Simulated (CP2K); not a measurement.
**InAs: equation of state with PBE**

Crystal: InAs.

```
In As
1.0
     4.26810    0.00000    0.00000
     2.13405    3.69628    0.00000
     2.13405    1.23209    3.48489
In As
1 1
Direct
  0.00000 0.00000 0.00000
  0.75000 0.75000 0.75000
```

```
Program                             : CP2K 2026.2
Task                                : equation of state
Functional                          : PBE
Potentials or basis                 : POTENTIAL_UZH In GTH-PBE-q13, As GTH-PBE-q5; TZVP-MOLOPT-PBE-GTH basis
Density cutoff                      : 6123 eV
k mesh                              : 8 × 8 × 8
Occupations                         : fermi-dirac, width 0.05 eV
Spin                                : no spin polarisation
SCF solver                          : diagonalisation with k points
Quickstep method                    : GPW
EPS_DEFAULT                         : 1.0E-10
EPS_SCF                             : 1.0E-6
MAX_SCF                             : 100
SCF_GUESS                           : ATOMIC
k points reduced by the point group : yes
Mesh centred on Gamma               : yes
CHOLESKY                            : OFF
EPS_EIGVAL                          : 1.0E-7
MIXING METHOD                       : BROYDEN_MIXING
MIXING ALPHA                        : 0.4
NBUFFER                             : 8
NGRIDS                              : 4
Basis sets                          : In TZVP-MOLOPT-PBE-GTH-q13, As TZVP-MOLOPT-PBE-GTH-q5
Potentials                          : In GTH-PBE-q13 of POTENTIAL_UZH, As GTH-PBE-q5 of POTENTIAL_UZH
ADDED_MOS                           : [10]
REL_CUTOFF (Ry)                     : 60 Ry
MIXING BETA (1/bohr)                : 1.5 1/bohr
CUTOFF of the grids                 : 450 Ry
```

The equilibrium volume is 29.82 Å³/atom (rough: see the caveat) and the bulk modulus is 50 GPa (rough).

Energy against volume, from the lowest point:
| volume (Å³/atom) | energy (meV/atom) |
| --- | --- |
| 25.840 | 104.27 |
| 26.389 | 73.81 |
| 26.939 | 49.28 |
| 27.489 | 30.15 |
| 28.039 | 15.88 |
| 28.588 | 5.98 |
| 29.138 | 0.00 |

All runs of the series together: 5.7 min on 1 thread of Arm Neoverse V1 (shared host).

Caveat: the minimum lies near or beyond the end of the volumes run; the basis of atomic orbitals isn't converged, which shifts pressures, moduli and gaps.
